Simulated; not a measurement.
Runs of the program on TiWC2. It takes space group R-3m (No. 166, trigonal). The conventional cell has a = 3.069 Å, b = 3.069 Å, c = 15.167 Å, α = 90.00°, β = 90.00°, γ = 120.00°. W (site symmetry -3m) has 6 C at 2.18 Å as nearest neighbours. Around Ti (site symmetry -3m) lie 6 C at 2.17 Å. Around C (site symmetry 3m) lie 3 Ti at 2.17 Å and 3 W at 2.18 Å. The cell comes from a database or a generator and needn't be the stable form of this composition.

```tsv
level	U	gap on the mesh (eV)	pressure (GPa)	largest force (eV/Å)
PBEsol+U	Ti d U = 6 eV, W d U = 6 eV	none	-3.7	0.05
PBEsol+U	Ti d U = 2 eV, W d U = 2 eV	none	(a)	0.04
PBEsol+U	Ti d U = 8 eV, W d U = 8 eV	none	-0.5	0.11
PBEsol	-	none	-9.3	(b)
PBEsol+U	Ti d U = 4 eV, W d U = 4 eV	none	-5.9	0.01
```

Alike in all rows: task density of states; potentials or basis all-electron LAPW, scalar-relativistic; no spin polarisation; cell as given; k mesh 10 × 10 × 10; cutoff (eV) 312; smearing fermi-dirac 0.05 eV; basis error allowed 0.002 eV/atom.

Question: Fill in the values left out.

Answer: (a) -7.7; (b) 0.06.

Caveats: U is the effective U less J, on atomic orbitals that reach past the spheres (some runs); U without spin polarisation on a metal has little footing (some runs); the U is typed as a test and isn't derived for this compound (some runs).

A k mesh can miss the band edges, and the runs leave out spin-orbit coupling on W.

A gap of «none» marks a metal or a gap under the smearing width.

Cost: 5 timed runs behind this (inputs of 4 atoms) took 41 to 58 s of wall time each (median 55 s), on 2 threads of Arm Neoverse V2. Launch command: `dft run input.yaml --threads 2 --pin off --max-ram 8192MiB --backend cpu --events-out ev --progress --plain --runs-dir out`. The hosts were shared, and the program was a development build.
